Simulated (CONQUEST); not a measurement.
Crystal: HgS (Metacinnabar).

```
Hg S
1.0
     4.13778    0.00000    0.00000
     0.00000    4.13778    0.00000
     0.00000    0.00000    5.85170
Hg S
2 2
Direct
  0.49378 0.50311 0.50245
  0.99378 0.00311 0.00245
  0.00611 0.49929 0.24575
  0.50611 0.99929 0.74575
```

The cell isn't the ideal one: atoms moved at random, drawn with an rms of 0.05 Å.

Base run:

```yaml
Program: CONQUEST 1.3
Functional: PBE
Potentials_or_basis: PseudoDojo NC PBE, SZ, linear scaling with L range 20 bohr, grid cutoff 120 Ha
Occupations: none (density matrix without k points)
Spin: no spin polarisation
```

Its results: pressure 17.9 GPa; largest force 0.361 eV/Å.

Question: The run is repeated on the same cell with these changes: potentials or basis from PseudoDojo NC PBE, SZ, linear scaling with L range 20 bohr, grid cutoff 120 Ha to PseudoDojo NC PBE, SZ, linear scaling with L range 14 bohr, grid cutoff 120 Ha. What comes out?

Answer: Pressure 19.4 GPa; largest force 0.379 eV/Å.

Caveats: the atomic basis is small; the density matrix is cut off at a finite range, which raises the energy and shifts forces and pressure; the basis of atomic orbitals isn't converged, which shifts pressures, moduli and gaps.

Run times: of two timed runs behind this (PBE single point), the shorter needed 60 s of wall time and the longer 2.9 min, on one thread of Intel Xeon 6975P-C (Granite Rapids). Launch command: `Conquest`. The hosts were shared with other jobs, which can slow a run.
